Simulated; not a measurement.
## NbN (P6_3/mmc)

Method: DFT PBE, scalar-relativistic, plane waves, PAW.

Cutoff 420 eV; k points 18×18×8 on the computed 4-atom cell (Γ-centred); Gaussian smearing, width 0.10 eV; no spin polarisation.

The structure is relaxed at this level of theory with its symmetry kept, and needn't be the ground state of this composition.

```yaml
crystal:
  lattice:
    - [2.98329, 0.00000, 0.00000]
    - [-1.49165, 2.58361, 0.00000]
    - [0.00000, 0.00000, 5.56839]
  atoms:
    - { symbol: Nb, position: [0.33333, 0.66667, 0.25000] }
    - { symbol: Nb, position: [0.66667, 0.33333, 0.75000] }
    - { symbol: N, position: [0.00000, 0.00000, 0.00000] }
    - { symbol: N, position: [0.00000, 0.00000, 0.50000] }
```

Question: Formation energy from the elements' standard states (uncorrected)?

Answer: -1.112 eV/atom.

Question: Kohn–Sham band gap?

Answer: none (metal).

Question: Density of states at the Fermi level?

Answer: 0.8 states/eV per cell.

Question: Orbital (Löwdin) character within 0.5 eV of the Fermi level?

Answer: Nb 4d 84 %, N 2p 12 %.

Question: Bader charge by site (e)?

Answer: Nb (2 in the cell) 1.60, N (2 in the cell) -1.60.

It was relaxed from a cell as deposited in COD. Löwdin shares on free-atom orbitals overweight diffuse shells.

Wall time of the runs with 4 atoms in the input, where recorded: PBE single point, 51 s; PBE cell relaxation, 52 s. They ran on one thread of Arm Neoverse V1. Each time covers all that its run computed. The hosts were shared, so the times are rough. The program was a development build.
